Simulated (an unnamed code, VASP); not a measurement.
# SiC (P6_3mc): VASP beside the unnamed code, part 2 of 2

Aim: how closely do two programs agree when they are given the same cell, functional and k mesh? The cell is taken from a series of runs on this material, whose earlier steps may have relaxed, scaled, displaced or heated it; both programs get it as it stands.

VASP 6.6.1 and the unnamed code.

So far. Step 2 (VASP: single point, PBEsol): The run ends at a pressure of 0.33 GPa, with forces up to 0.079 eV/Å.

## Step 3: unnamed code: single point, PBEsol

Level of this step: the unnamed code beside VASP: Kohn-Sham DFT, plane waves, PBEsol (unnamed code).

Unnamed-code runs on norm-conserving files, of PseudoDojo where its log says so.

The same cell, functional and mesh now go to the unnamed code.

Input file input.yaml:

```yaml
crystal:
  lattice:
    - [3.078850083624, 0.0, 0.0]
    - [-1.539425041812, 2.666362386862, 0.0]
    - [0.0, 0.0, 15.108249]
  atoms:
    - { symbol: Si, position: [0.3348540260066, 0.6650362919425, 0.8329513850043] }
    - { symbol: Si, position: [0.6650362919425, 0.3348540260066, 0.3329513850043] }
    - { symbol: Si, position: [0.6668354716058, 0.3330178947592, 0.6664416285565] }
    - { symbol: Si, position: [0.3330178947592, 0.6668354716058, 0.1664416285565] }
    - { symbol: C, position: [0.3340155059192, 0.6658103682439, 0.7080696594028] }
    - { symbol: C, position: [0.6658103682439, 0.3340155059192, 0.2080696594028] }
    - { symbol: C, position: [0.6660007489972, 0.334278208844, 0.5415344728786] }
    - { symbol: C, position: [0.334278208844, 0.6660007489972, 0.04153447287861] }
    - { symbol: Si, position: [0.00135175065946, 0.9988501055176, 0.9996644917344] }
    - { symbol: C, position: [0.002107513902471, 0.997842113602, 0.8744403624234] }
    - { symbol: Si, position: [0.9988501055176, 0.00135175065946, 0.4996644917344] }
    - { symbol: C, position: [0.997842113602, 0.002107513902471, 0.3744403624234] }
basis:
  ecutwfc: 1200.0
  ecutrho_ratio: 4
  xc_grid: 2
  fft_grid_basis: typed
  precision: f64
kpoints:
  mp_grid: { grid: [6, 6, 2], shift: [0.5, 0.5, 0.5] }
  band_path: { path: [VBM, CBM], npoints: 1 }
hamiltonian:
  xc: pbesol
  pseudopotentials: { kind: nc }
scf:
  max_iter: 100
  self_checks: high
  occupations: { method: fixed }
output:
  forces: true
checkpoint:
  write: "../host.fnc.run"
  compress: false
  write_wavefunctions: true
  write_every: 100000
```

Command:

```bash
> dft run input.yaml --threads 8 --pin off --max-ram 18841MiB --backend cpu --events-out ev --progress --plain --runs-dir out
```

Numbers of over 12 decimals in the logs are rounded to 6 here.

The program printed:

```text
Engine: dft, aarch64-unknown-linux-gnu
Pseudopotentials: kind: nc
Pseudopotential: Si, nc, valence charge 4, recommended cutoff 489.804952 eV (normal), Si.nc.paw (PseudoDojo's, or run here from an input of PseudoDojo's: the run reads no file of this project's for it)
Pseudopotential: C, nc, valence charge 4, recommended cutoff 1115.666836 eV (normal), C.nc.paw (PseudoDojo's, or run here from an input of PseudoDojo's: the run reads no file of this project's for it)
Functional definition: PBEsol
  exchange = pbesol_x
  correlation = pbesol_c
Crystal: 12 atoms, lattice volume = 124.029 Å³
Basis set: ecut = 1200 eV, 11623 PW (Γ), exchange–correlation on 72×72×360 points (8 copies of the dense FFT grid, shifted against one another)
Bands: 36, of which v1, the nominal top of the filled ones, is band 24 counted from 1 (23 counted from 0)
Symmetry: 2 space group operations
Space group: Cc (ITA 9), of the structure as read, at distance tolerance 5.0e-5 Å
k-points: 21 of 72 (time reversal used)
Non-local potential: Si, projectors of the file, l = 0: 2, l = 1: 2, l = 2: 2
Non-local potential: C, projectors of the file, l = 0: 2, l = 1: 2
Initial density: superposition of atomic densities (chi_scale 0.1, normalization cell, long waves kept (reshape's long-wave potential 0.00 eV rms))
Initial wavefunctions: pseudopotential atomic-orbital guess
Functional: x = pbesol(κ = 0.804, μ = 0.123457), c = pbesol(β = 0.046)
SCF iter   1: F=—  HF=-1683.754976 eV  |F-HF|=—  |Δ(HF+E_count)|=         —  Δρ=1.39e-1  dr2=2.87e1  ethr=3.10e-3  ⟨swp⟩=5.0  Hψ=3046  notcnv=0  defer=194
preconditioner: auto → none  [insulator: Δε(μ)=4.056 eV  Ē_g=12.793 eV  n_scr=10 (ndim 8)  ℏωp=23.1 eV  f_vac=0.000  ε∞_Penn≈4.3]
SCF iter   2: F=—  HF=-1675.031827 eV  |F-HF|=—  |Δ(HF+E_count)|=    8.72e0  Δρ=4.76e-2  dr2=1.76e0  ethr=3.10e-3  ⟨swp⟩=5.1  Hψ=2153  notcnv=0  defer=202
SCF iter   3: F=—  HF=-1674.561387 eV  |F-HF|=—  |Δ(HF+E_count)|=   4.70e-1  Δρ=1.85e-2  dr2=2.14e-1  ethr=3.10e-3  ⟨swp⟩=3.5  Hψ=1379  notcnv=0  defer=208
SCF iter   4: F=—  HF=-1674.527339 eV  |F-HF|=—  |Δ(HF+E_count)|=   3.40e-2  Δρ=1.91e-3  dr2=1.52e-2  ethr=4.46e-4  ⟨swp⟩=3.0  Hψ=908  notcnv=0  defer=210
SCF iter   5: F=—  HF=-1674.524582 eV  |F-HF|=—  |Δ(HF+E_count)|=   2.76e-3  Δρ=7.50e-4  dr2=2.00e-3  ethr=3.17e-5  ⟨swp⟩=3.6  Hψ=1135  notcnv=0  defer=210
SCF iter   6: F=—  HF=-1674.524162 eV  |F-HF|=—  |Δ(HF+E_count)|=   4.21e-4  Δρ=2.29e-4  dr2=9.45e-5  ethr=4.16e-6  ⟨swp⟩=2.4  Hψ=911  notcnv=0  defer=210
SCF iter   7: F=—  HF=-1674.524155 eV  |F-HF|=—  |Δ(HF+E_count)|=   6.99e-6  Δρ=5.92e-5  dr2=1.18e-5  ethr=1.97e-7  ⟨swp⟩=2.2  Hψ=1104  notcnv=0  defer=210
SCF iter   8: F=—  HF=-1674.524152 eV  |F-HF|=—  |Δ(HF+E_count)|=   2.15e-6  Δρ=1.63e-5  dr2=3.04e-7  ethr=2.47e-8  ⟨swp⟩=2.1  Hψ=940  notcnv=0  defer=210
SCF iter   9: F=-1674.524152 eV  HF=-1674.524152 eV  |F-HF|=3.50e-9  |Δ(HF+E_count)|=   1.55e-8  Δρ=6.74e-6  dr2=2.73e-8  ethr=2.08e-10  ⟨swp⟩=16.7  Hψ=5885  notcnv=0
SCF 1 converged in 9 iterations: F = -1674.524152 eV  dr2 = 2.73e-8
NSCF: frozen V_eff on 68 k-points
NSCF: frozen V_eff on 68 k-points
[...]
SCF converged after 9 iterations
Free energy (F): -1674.524152 eV
Harris-Foulkes:  -1674.524152 eV  (|F-HF|=3.50e-9)
Internal energy: -1674.524152 eV  (E = F + TS)
E sigma→0 (E₀):  -1674.524152 eV
Fermi energy:    9.429001 eV
--- Per-component energies (eV) ---
  E_band       = 169.329130
  E_kinetic    = 958.447563
  E_local      = -548.304105  (includes V_loc(G=0)·N_el)
  E_nonlocal   = 48.916149
  E_hartree    = 187.804888
  E_xc         = -612.944681
  E_vxc        = -665.338081  (∫ρ·V_xc dr)
  E_ewald      = -1708.443966
  E_smearing   = -0.000000  (= −TS)
  E_closure    = 0.000000  (closes the sum)
  Σ components = -1674.524152   (vs F -1674.524152, Δ=0.00e0)
--- Forces (eV/Å), atoms counted from 1 ---
  atom   1  Si     0.03543175    -0.01861672     0.02611493
  atom   2  Si    -0.03383843     0.02137644     0.02611493
  atom   3  Si     0.03163209    -0.01735841     0.02887268
  atom   4  Si    -0.03084887     0.01871499     0.02887268
  atom   5  C     -0.03566058     0.02191375    -0.03399729
  atom   6  C      0.03680816    -0.01992610    -0.03399729
  atom   7  C     -0.02524905     0.01042757    -0.01590918
  atom   8  C      0.02165506    -0.01665253    -0.01590918
  atom   9  Si    -0.03040643     0.01858165     0.02588474
  atom  10  C     -0.06321243     0.03555044    -0.03095598
  atom  11  Si     0.03129540    -0.01704192     0.02588474
  atom  12  C      0.06239380    -0.03696835    -0.03095598
  max |Σ_I F_I| component: 1.98e-5 eV/Å
--- Band table (eV; the first three rows and the last of 21) ---
  k-point 0: bands = [... 20 lower, 8.6492, 8.8818, 9.0902, 9.2252, 15.0350, 15.0754, 15.2649, 15.3549, ... 8 higher]
  k-point 1: bands = [... 20 lower, 8.6490, 8.8814, 9.0904, 9.2253, 15.0350, 15.0755, 15.2645, 15.3552, ... 8 higher]
  k-point 2: bands = [... 20 lower, 7.7323, 8.2093, 8.3934, 8.6446, 13.0916, 13.1717, 13.9748, 14.2919, ... 8 higher]
  k-point 20: bands = [... 20 lower, 7.5123, 7.9603, 8.0408, 8.4180, 11.6241, 11.7518, 12.8072, 13.2319, ... 8 higher]
```

Elapsed: 1.8 min, on 8 threads of Arm Neoverse V1, shared host; peak memory 1.8 GiB.

## Step 4: Differences

Known differences besides the potentials themselves: fixed occupations in the unnamed code, narrow Gaussian smearing in VASP; the cutoff is 1200 eV in the unnamed code and 520 eV in VASP. Total energies have different zeros and are not compared.

Compared:

| quantity | unnamed code | VASP | difference |
| --- | --- | --- | --- |
| gap on the k mesh (eV) | 2.195 | 2.189 | +0.006 |

Forces on 7 of the 12 atoms, those with the largest forces and the largest differences (eV/Å; atoms numbered as in POSCAR):

| atom | unnamed code x, y, z | VASP x, y, z |
| --- | --- | --- |
| Si1 | 0.035, -0.019, 0.026 | 0.035, -0.019, 0.028 |
| Si2 | -0.034, 0.021, 0.026 | -0.034, 0.021, 0.028 |
| Si3 | 0.032, -0.017, 0.029 | 0.032, -0.017, 0.029 |
| C7 | -0.036, 0.022, -0.034 | -0.036, 0.022, -0.034 |
| C8 | 0.037, -0.020, -0.034 | 0.037, -0.020, -0.034 |
| C11 | -0.063, 0.036, -0.031 | -0.063, 0.035, -0.032 |
| C12 | 0.062, -0.037, -0.031 | 0.062, -0.037, -0.032 |

The forces differ by 0.6 meV/Å r.m.s., which is 1.8 % of the r.m.s. force of 0.030 eV/Å (both taken over all components). A gap on the mesh is an upper bound, since the band edges may lie between its points.

## Step 5: Summary of results

```yaml
r_m_s_force_difference_single_point_pbesol: 0.56 meV/Å
```

In words: The r.m.s. force difference is 0.56 meV/Å (single point, PBEsol), within the 12 meV/Å picked in this series as the mark of a large difference. 4 further pairs of this series are not shown here. Such differences can come from data sets, numerical settings and the points named under the comparisons, not from the functional's error against experiment.

[Lines on the potential files, build, host, timing and source positions are cut from VASP's logs without a mark.]

[Logs are printed without paths, hosts, clocks, repeated set-up lines and the standing remarks that a program may print on its own settings, such as how far it seeks lower states.]

[Hosts, paths, dates, database ids (printed as entryN), source tags and the programs' standing remarks are cut or masked in the printed files.]

[VASP runs that did not converge can be left out without a line of their own.]
